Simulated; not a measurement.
## NaP2H5O6: field gradients at two levels of theory

Cell: a Materials Project structure (computed, not necessarily an observed phase).

Space group Cc (No. 9); a = 10.4663, b = 5.9664, c = 9.8889 Å, β = 90.85°.

```csv
site,Wyckoff,site symmetry,x,y,z
Na,4a,1,0.5025,0.4824,0.4902
H3,4a,1,0.6659,0.0022,0.9559
H5,4a,1,0.3315,0.9973,0.0407
H7,4a,1,0.8237,0.8453,0.2316
H8,4a,1,0.6632,0.3127,0.2299
H11,4a,1,0.4833,0.1573,0.7759
P13,4a,1,0.6626,0.9941,0.0971
P15,4a,1,0.3266,0.9945,0.8990
O17,4a,1,0.8037,0.9349,0.1390
O18,4a,1,0.6312,0.2432,0.1360
O19,4a,1,0.5638,0.8273,0.1434
O23,4a,1,0.1948,0.0767,0.8541
O24,4a,1,0.3640,0.7600,0.8520
O25,4a,1,0.4352,0.1730,0.8652
```

One atom of each set is listed; the run and its k-mesh use a cell of 28 atoms with edges of 6.02, 6.02, 9.89 Å.

First run. Method: Kohn–Sham DFT, PBE, plane waves and PAW, scalar-relativistic, 420 eV cutoff, Γ-centred 4×4×2 k-points, Fermi–Dirac smearing 0.02 eV.

```tsv
site	V_zz (10²¹ V/m²)	η
Na	0.22	0.19
H3	1.74	0.01
H5	1.72	0.02
H7	1.28	0.13
H8	1.43	0.11
H11	2.20	0.10
P13	-4.02	0.91
P15	4.20	0.43
O17	10.50	0.74
O18	10.63	0.78
O19	7.92	0.37
O23	8.24	0.47
O24	8.40	0.41
O25	11.27	0.85
```

Second run. The same atoms and settings, except that the functional is r2SCAN and the cutoff is 500 eV.

**Question.** Given the first result, estimate the second.

**Answer.** 

```json
{"site": "Na", "V_zz": "0.22", "η": "0.21", "change of V_zz": "0.00"}
{"site": "H3", "V_zz": "1.71", "η": "0.01", "change of V_zz": "-0.03"}
{"site": "H5", "V_zz": "1.68", "η": "0.02", "change of V_zz": "-0.04"}
{"site": "H7", "V_zz": "1.17", "η": "0.14", "change of V_zz": "-0.11"}
{"site": "H8", "V_zz": "1.32", "η": "0.13", "change of V_zz": "-0.11"}
{"site": "H11", "V_zz": "2.10", "η": "0.11", "change of V_zz": "-0.10"}
{"site": "P13", "V_zz": "-4.01", "η": "0.94", "change of V_zz": "+0.01"}
{"site": "P15", "V_zz": "4.30", "η": "0.36", "change of V_zz": "+0.10"}
{"site": "O17", "V_zz": "10.68", "η": "0.74", "change of V_zz": "+0.18"}
{"site": "O18", "V_zz": "10.83", "η": "0.79", "change of V_zz": "+0.20"}
{"site": "O19", "V_zz": "8.06", "η": "0.37", "change of V_zz": "+0.14"}
{"site": "O23", "V_zz": "8.40", "η": "0.47", "change of V_zz": "+0.16"}
{"site": "O24", "V_zz": "8.55", "η": "0.41", "change of V_zz": "+0.15"}
{"site": "O25", "V_zz": "11.49", "η": "0.86", "change of V_zz": "+0.22"}
```

The largest change of V_zz is on O25, from 11.27 to 11.49. In per cent, |V_zz| changes by -9 to -2 on H, 0 to +2 on P, +2 on O (all sites that start above 0.5).

For the second run: The largest force is 0.5 eV/Å, so the atoms aren't at the calculated equilibrium and relaxing them would move these values.

Cost: of two timed runs behind this (inputs of 28 atoms), the shorter took 57 s of wall time and the longer 2 min, on one thread of Arm Neoverse V1. Launch command: `dft run input.yaml --threads 1 --pin off --max-ram 2560MiB --backend cpu --events-out ev --progress --plain --runs-dir out`. The hosts were shared, so the times are rough. The program was a development build.
